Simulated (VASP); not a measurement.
# Mg3Sb2 (P-3m1) in VASP: further runs, part 2 of 3

VASP 6.6.1. Earlier steps stand in the parts before.

## 3. Band structure, PBE

Contents of POSCAR:

```
Mg3Sb2
1.0
    4.5820000000      0.0000000000      0.0000000000
   -2.2910000000      3.9681284001      0.0000000000
    0.0000000000      0.0000000000      7.2440000000
Sb Mg
2 3
Direct
    0.6666666667      0.3333333333      0.7650000000
    0.3333333333      0.6666666667      0.2350000000
    0.0000000000      0.0000000000      0.0000000000
    0.6666666667      0.3333333333      0.3700000000
    0.3333333333      0.6666666667      0.6300000000
```

Contents of INCAR.step1:

```
SYSTEM = Mg3Sb2
PREC = Accurate
ENCUT = 500
EDIFF = 1E-6
ISMEAR = -1
SIGMA = 0.05
LREAL = .False.
LASPH = .True.
NELM = 60
ALGO = Fast
ISIF = 2
LWAVE = .False.
LCHARG = .True.
GGA = PE
NBANDS = 16
```

Contents of KPOINTS.step1:

```
Automatic mesh
0
Gamma
  7 7 4
  0 0 0
```

Contents of INCAR.step2:

```
SYSTEM = Mg3Sb2
PREC = Accurate
ENCUT = 500
EDIFF = 1E-6
ISMEAR = 0
SIGMA = 0.05
LREAL = .False.
LASPH = .True.
NELM = 60
ALGO = Fast
ISIF = 2
LWAVE = .False.
LCHARG = .False.
GGA = PE
NBANDS = 16
ICHARG = 11
```

Contents of KPOINTS.step2:

```
path GMKGALHA,LM,KH
15
line-mode
reciprocal
 0.0000000000  0.0000000000  0.0000000000  G
 0.5000000000  0.0000000000  0.0000000000  M

 0.5000000000  0.0000000000  0.0000000000  M
 0.3333333333  0.3333333333  0.0000000000  K

 0.3333333333  0.3333333333  0.0000000000  K
 0.0000000000  0.0000000000  0.0000000000  G

 0.0000000000  0.0000000000  0.0000000000  G
 0.0000000000  0.0000000000  0.5000000000  A

 0.0000000000  0.0000000000  0.5000000000  A
 0.5000000000  0.0000000000  0.5000000000  L

 0.5000000000  0.0000000000  0.5000000000  L
 0.3333333333  0.3333333333  0.5000000000  H

 0.3333333333  0.3333333333  0.5000000000  H
 0.0000000000  0.0000000000  0.5000000000  A

 0.5000000000  0.0000000000  0.5000000000  L
 0.5000000000  0.0000000000  0.0000000000  M

 0.3333333333  0.3333333333  0.0000000000  K
 0.3333333333  0.3333333333  0.5000000000  H
```

Potentials or basis: VASP PAW PBE potentials, release 64 (Sb, Mg).

Launch:

```sh
$ cat potpaw_PBE.64/Sb/POTCAR potpaw_PBE.64/Mg/POTCAR > POTCAR
$ cp INCAR.step1 INCAR
$ cp KPOINTS.step1 KPOINTS
$ mpirun -np 1 vasp_std > vasp.out
$ cp INCAR.step2 INCAR
$ cp KPOINTS.step2 KPOINTS
$ mpirun -np 1 vasp_std > vasp.out
```

OUTCAR:

```text
SYSTEM = Mg3Sb2
   PREC = Accurate
   ENCUT = 500
   EDIFF = 1E-6
   ISMEAR = 0
   LREAL = .False.
   LASPH = .True.
   NELM = 60
   ISIF = 2
   GGA = PE
   ICHARG = 11

 ion  position               nearest neighbor table
   1  0.667  0.333  0.765-   5 2.82   5 2.82   5 2.82   4 2.86   3 3.15   3 3.15   3 3.15
   2  0.333  0.667  0.235-   4 2.82   4 2.82   4 2.82   5 2.86   3 3.15   3 3.15   3 3.15
   3  0.000  0.000  0.000-   1 3.15   2 3.15   2 3.15   1 3.15   1 3.15   2 3.15
   4  0.667  0.333  0.370-   2 2.82   2 2.82   2 2.82   1 2.86   5 3.25   5 3.25   5 3.25
   5  0.333  0.667  0.630-   1 2.82   1 2.82   1 2.82   2 2.86   4 3.25   4 3.25   4 3.25

  LATTYP: Found a hexagonal cell.
 ALAT       =     4.5820000000
 C/A-ratio  =     1.5809690092

  Lattice vectors:

 A1 = (   4.5820000000,   0.0000000000,   0.0000000000)
 A2 = (  -2.2910000000,   3.9681284001,   0.0000000000)
 A3 = (   0.0000000000,   0.0000000000,   7.2440000000)

Analysis of symmetry for initial positions (statically):
=====================================================================
 Subroutine PRICEL returns:
 Original cell was already a primitive cell.

 Routine SETGRP: Setting up the symmetry group for a
 hexagonal supercell.

 Subroutine GETGRP returns: Found 12 space group operations
 (whereof 12 operations were pure point group operations)
 out of a pool of 24 trial point group operations.

The static configuration has the point symmetry D_3d.

Analysis of symmetry for dynamics (positions and initial velocities):
=====================================================================
 Subroutine PRICEL returns:
 Original cell was already a primitive cell.

 Routine SETGRP: Setting up the symmetry group for a
 hexagonal supercell.

 Subroutine GETGRP returns: Found 12 space group operations
 (whereof 12 operations were pure point group operations)
 out of a pool of 24 trial point group operations.

The dynamic configuration has the point symmetry D_3d.

 Subroutine INISYM returns: Found 12 space group operations
 (whereof 12 operations are pure point group operations),
 and found     1 'primitive' translations

----------------------------------------------------------------------------------------

                                     Primitive cell

  volume of cell :     131.7101

  direct lattice vectors                    reciprocal lattice vectors
     4.582000000  0.000000000  0.000000000     0.218245308  0.126003987  0.000000000
    -2.291000000  3.968128400  0.000000000     0.000000000  0.252007974  0.000000000
     0.000000000  0.000000000  7.244000000     0.000000000  0.000000000  0.138045279

  length of vectors
     4.582000000  4.582000000  7.244000000     0.252007974  0.252007974  0.138045279

  position of ions in fractional coordinates (direct lattice)
     0.666666667  0.333333333  0.765000000
     0.333333333  0.666666667  0.235000000
     0.000000000  0.000000000  0.000000000
     0.666666667  0.333333333  0.370000000
     0.333333333  0.666666667  0.630000000

  ion indices of the primitive-cell ions
   primitive index   ion index
                 1           1
[... 26 lines left out ...]
  0.000000  0.000000  0.000000      0.007407
  0.035714  0.000000  0.000000      0.007407
  0.071429  0.000000  0.000000      0.007407
  0.107143  0.000000  0.000000      0.007407
  0.142857  0.000000  0.000000      0.007407
  0.178571  0.000000  0.000000      0.007407
[... 16 lines left out ...]
  0.416667  0.166667  0.000000      0.007407
  0.404762  0.190476  0.000000      0.007407
 [... further k-points ...]
   k-points           NKPTS =    135   k-points in BZ     NKDIM =    135   number of bands    NBANDS=     16
   number of dos      NEDOS =    301   number of ions     NIONS =      5
   total plane-waves  NPLWV =  69984
   dimension x,y,z NGX =    36 NGY =   36 NGZ =   54
   dimension x,y,z NGXF=    72 NGYF=   72 NGZF=  108
   ions per type =               2   3
   NGX,Y,Z   is equivalent  to a cutoff of  13.06, 13.06, 12.39 a.u.
   NGXF,Y,Z  is equivalent  to a cutoff of  26.12, 26.12, 24.79 a.u.
 SYSTEM =  Mg3Sb2
   PREC   = accura    normal or accurate (medium, high low for compatibility)
   ISTART =      0    job   : 0-new  1-cont  2-samecut
   ICHARG =     11    charge: 1-file 2-atom 10-const
   ISPIN  =      1    spin polarized calculation?
   LNONCOLLINEAR =      F non collinear calculations
   LSORBIT =      F    spin-orbit coupling
   LASPH  =      T    aspherical Exc in radial PAW
   ENCUT  =  500.0 eV  36.75 Ry    6.06 a.u.   8.35  8.35 13.21*2*pi/ulx,y,z
   NELM   =     60;   NELMIN=  2; NELMDL=  0     # of ELM steps
   EDIFF  = 0.1E-05   stopping-criterion for ELM
   LREAL  =      F    real-space projection
   EDIFFG = 0.1E-04   stopping-criterion for IOM
   NSW    =      0    number of steps for IOM
   IBRION =     -1    ionic relax: 0-MD 1-quasi-New 2-CG
   NFREE  =      0    steps in history (QN), initial steepest desc. (CG)
   ISIF   =      2    stress and relaxation
   ISYM   =      2    0-nonsym 1-usesym 2-fastsym
   POTIM  = 0.5000    time-step for ionic-motion
   TEBEG  =    0.0;   TEEND  =   0.0 temperature during run
   PSTRESS=    0.0 pullay stress
   NELECT =      16.0000    total number of electrons
   NUPDOWN=      -1.0000    fix difference up-down
   EMIN   =  10.00;   EMAX   =-10.00  energy-range for DOS
   EFERMI =   0.00;   METHOD = LEGACY
   ISMEAR =     0;   SIGMA  =   0.05  broadening in eV -4-tet -1-fermi 0-gaus
   EFERMI_NEDOS =   21; number of points for ismear=-14 and -15
   IALGO  =     68    algorithm
   IMIX   =      4    mixing-type and parameters
     AMIX     =   0.40;   BMIX     =  1.00
     AMIX_MAG =   1.60;   BMIX_MAG =  1.00
  volume/ion in A,a.u.               =      26.34       177.76
  Fermi-wavevector in a.u.,A,eV,Ry     =   0.810790  1.532171  8.944205  0.657381
  Thomas-Fermi vector in A             =   1.920030
   LORBIT       =      0    0 simple, 1 ext, 2 COOP (PROOUT), +10 PAW based schemes
   GGA     = PE    functional components
   LHFCALC =     F    Hartree Fock is set to
   AEXX    =    0.0000 exact exchange contribution
   IVDW    =     0    specifies the selected vdW correction
   LEPSILON=     F    determine dielectric tensor
   LRPA    =     F    only Hartree local field effects (RPA)
 non-spin polarized calculation
 RMM-DIIS sequential band-by-band and
 Gauss-broadening in eV      SIGMA  =   0.05
  energy-cutoff  :      500.00
  volume of cell :      131.71
 maximum number of plane-waves:      3417
 NGX is ok and might be reduce to    36

 number of electron      15.9999999 magnetization

 Free energy of the ion-electron system (eV)
  ---------------------------------------------------
  ext. energy  EPLUGINS =         0.00000000
  ---------------------------------------------------
  free energy    TOTEN  =       -13.63058237 eV

  energy without entropy =      -13.63058114  energy(sigma->0) =      -13.63058176

 E-fermi :   4.4749     XC(G=0):  -8.7632

 val. band max:        4.3406742585   @ k =   0.0000   0.0000   0.0000
 cond. band min:       4.6077867525   @ k =   0.3333   0.3333   0.0000
 fundamental gap:      0.2671124941
 Fermi energy:         4.4749082462

 k-point     1 :       0.0000    0.0000    0.0000
  band No.  band energies     occupation
      1      -5.8632      2.00000
      2      -4.6479      2.00000
      3      -0.4912      2.00000
      4       3.3072      2.00000
      5       3.3073      2.00000
      6       4.0255      2.00000
[... 433 lines left out ...]
      3      -0.0290      2.00000
      4       0.7971      2.00000
      5       1.1678      2.00000
      6       1.4226      2.00000
[... 8 lines left out ...]
     15      10.0470      0.00000
     16      10.4262      0.00000

 [... further k-points ...]

------------------------ aborting loop because EDIFF is reached ----------------------------------------

  FORCE on cell =-STRESS in cart. coord.  units (eV):
  Direction    XX          YY          ZZ          XY          YZ          ZX
  --------------------------------------------------------------------------------------
  -------------------------------------------------------------------------------------
  Total        3.1065033      3.1065033      1.8666793      0.0000000      0.0000000     -0.0000000
  in kB       37.7888053     37.7888053     22.7070673      0.0000000      0.0000000     -0.0000000
  external PRESSURE =      32.7615593 kB  Pullay stress =       0.0000000 kB

 VOLUME and BASIS-vectors are now :
 -----------------------------------------------------------------------------
  energy-cutoff  :      500.00
  volume of cell :      131.71
      direct lattice vectors                 reciprocal lattice vectors
     4.582000000  0.000000000  0.000000000     0.218245308  0.126003987  0.000000000
    -2.291000000  3.968128400  0.000000000     0.000000000  0.252007974  0.000000000
     0.000000000  0.000000000  7.244000000     0.000000000  0.000000000  0.138045279

 POSITION                                       TOTAL-FORCE (eV/Angst)
 -----------------------------------------------------------------------------------
      2.29100      1.32271      5.54166        -0.000000      0.000000      0.328307
     -0.00000      2.64542      1.70234         0.000000      0.000000     -0.328307
      0.00000      0.00000      0.00000         0.000000      0.000000      0.000000
      2.29100      1.32271      2.68028         0.000000      0.000000     -0.135149
     -0.00000      2.64542      4.56372        -0.000000      0.000000      0.135149
 -----------------------------------------------------------------------------------
    total drift:                               -0.000000      0.000000      0.000000

  FREE ENERGIE OF THE ION-ELECTRON SYSTEM (eV)
  ---------------------------------------------------
  free  energy   TOTEN  =       -13.6305823742 eV

  energy  without entropy=      -13.6305811440  energy(sigma->0) =      -13.63058176
```

Run time: 2 min. Hardware: 1 thread of Intel Xeon Platinum 8488C (Sapphire Rapids), shared host; peak memory 0.42 GiB.

What came out:

```yaml
Band_gap_on_the_k_mesh: 0.34 eV, indirect (least direct gap 1.17 eV)
Band_gap_along_the_path: 0.27 eV, indirect (least direct gap 1.17 eV)
```

Levels at the corners of the path, in eV from the valence-band top:
```tsv
point	band 5	band 6	band 7	band 8	band 9	band 10	band 11	band 12
Γ	-1.03	-0.32	-0.32	0.00	1.17	1.34	3.14	3.14
M	-3.14	-2.21	-2.17	-0.82	0.54	2.06	2.13	2.89
M	-3.14	-2.21	-2.17	-0.82	0.54	2.06	2.13	2.89
K	-3.52	-2.47	-2.47	-2.43	0.27	4.24	4.50	4.50
K	-3.52	-2.47	-2.47	-2.43	0.27	4.24	4.50	4.50
Γ	-1.03	-0.32	-0.32	0.00	1.17	1.34	3.14	3.14
Γ	-1.03	-0.32	-0.32	0.00	1.17	1.34	3.14	3.14
A	-0.77	-0.77	-0.60	-0.60	1.87	1.96	2.83	2.83
A	-0.77	-0.77	-0.60	-0.60	1.87	1.96	2.83	2.83
L	-1.68	-1.65	-1.61	-1.47	0.49	1.42	1.83	2.39
L	-1.68	-1.65	-1.61	-1.47	0.49	1.42	1.83	2.39
H	-3.81	-3.31	-0.94	-0.94	1.94	1.94	2.47	2.65
H	-3.81	-3.31	-0.94	-0.94	1.94	1.94	2.47	2.65
A	-0.77	-0.77	-0.60	-0.60	1.87	1.96	2.83	2.83
L	-1.68	-1.65	-1.61	-1.47	0.49	1.42	1.83	2.39
M	-3.14	-2.21	-2.17	-0.82	0.54	2.06	2.13	2.89
K	-3.52	-2.47	-2.47	-2.43	0.27	4.24	4.50	4.50
H	-3.81	-3.31	-0.94	-0.94	1.94	1.94	2.47	2.65
```

Caveat: the log is that of the step along the path at fixed density, whose energy, stress, charges and moments have no meaning; spin-orbit coupling is left out, which moves the levels of the heavy elements. As with any semilocal functional, this PBE gap is likely too small.

## 4. Band structure, PBE

POSCAR is that of step 3.

Contents of INCAR.step1:

```
PREC = Accurate
ENCUT = 520
EDIFF = 1E-7
ISMEAR = -1
SIGMA = 0.05
LREAL = F
LASPH = T
NELM = 100
ALGO = Normal
ISIF = 2
LWAVE = F
LCHARG = T
GGA = PE
NBANDS = 25
```

Contents of KPOINTS.step1:

```
Automatic mesh
0
Gamma
  7 7 4
```

Contents of INCAR.step2:

```
PREC = Accurate
ENCUT = 520
EDIFF = 1E-7
ISMEAR = 0
SIGMA = 0.05
LREAL = F
LASPH = T
NELM = 100
ALGO = Normal
ISIF = 2
LWAVE = F
LCHARG = F
GGA = PE
NBANDS = 25
ICHARG = 11
```

KPOINTS.step2: that of step 3 with these lines changed.

```diff
@@ -1,3 +1,3 @@
 path GMKGALHA,LM,KH
-15
+10
 line-mode
```

Potentials or basis: VASP PAW PBE potentials, release 64 (Sb, Mg_pv).

Launch:

```sh
$ cat potpaw_PBE.64/Sb/POTCAR potpaw_PBE.64/Mg_pv/POTCAR > POTCAR
$ cp INCAR.step1 INCAR
$ cp KPOINTS.step1 KPOINTS
$ mpirun -np 1 vasp_std > vasp.out
$ cp INCAR.step2 INCAR
$ cp KPOINTS.step2 KPOINTS
$ mpirun -np 1 vasp_std > vasp.out
```

Run time: 2.4 min. Hardware: 1 thread of Intel Xeon Platinum 8488C (Sapphire Rapids), shared host; peak memory 0.4 GiB.

Results (log left out):

```
Band gap on the k mesh  : 0.35 eV, indirect (least direct gap 1.17 eV)
Band gap along the path : 0.27 eV, indirect (least direct gap 1.17 eV)
```

Levels at the corners of the path, in eV from the valence-band top:
```tsv
point	band 13	band 14	band 15	band 16	band 17	band 18	band 19	band 20	band 21	band 22
Γ	-1.03	-1.03	-0.31	-0.31	0.00	1.17	1.34	3.14	3.14	4.07
M	-3.69	-3.14	-2.20	-2.17	-0.82	0.55	2.06	2.13	2.89	5.28
M	-3.69	-3.14	-2.20	-2.17	-0.82	0.55	2.06	2.13	2.89	5.28
K	-3.52	-3.52	-2.47	-2.47	-2.43	0.27	4.24	4.50	4.50	5.04
K	-3.52	-3.52	-2.47	-2.47	-2.43	0.27	4.24	4.50	4.50	5.04
Γ	-1.03	-1.03	-0.31	-0.31	0.00	1.17	1.34	3.14	3.14	4.07
Γ	-1.03	-1.03	-0.31	-0.31	0.00	1.17	1.34	3.14	3.14	4.07
A	-2.94	-0.77	-0.77	-0.60	-0.60	1.87	1.96	2.83	2.83	3.59
A	-2.94	-0.77	-0.77	-0.60	-0.60	1.87	1.96	2.83	2.83	3.59
L	-4.51	-1.68	-1.65	-1.60	-1.47	0.50	1.42	1.83	2.38	4.69
L	-4.51	-1.68	-1.65	-1.60	-1.47	0.50	1.42	1.83	2.38	4.69
H	-4.21	-3.81	-3.30	-0.94	-0.94	1.94	1.94	2.48	2.65	4.80
H	-4.21	-3.81	-3.30	-0.94	-0.94	1.94	1.94	2.48	2.65	4.80
A	-2.94	-0.77	-0.77	-0.60	-0.60	1.87	1.96	2.83	2.83	3.59
L	-4.51	-1.68	-1.65	-1.60	-1.47	0.50	1.42	1.83	2.38	4.69
M	-3.69	-3.14	-2.20	-2.17	-0.82	0.55	2.06	2.13	2.89	5.28
K	-3.52	-3.52	-2.47	-2.47	-2.43	0.27	4.24	4.50	4.50	5.04
H	-4.21	-3.81	-3.30	-0.94	-0.94	1.94	1.94	2.48	2.65	4.80
```

Caveat: the log is that of the step along the path at fixed density, whose energy, stress, charges and moments have no meaning; spin-orbit coupling is left out, which moves the levels of the heavy elements.

(Part 2 of 3 ends here.)
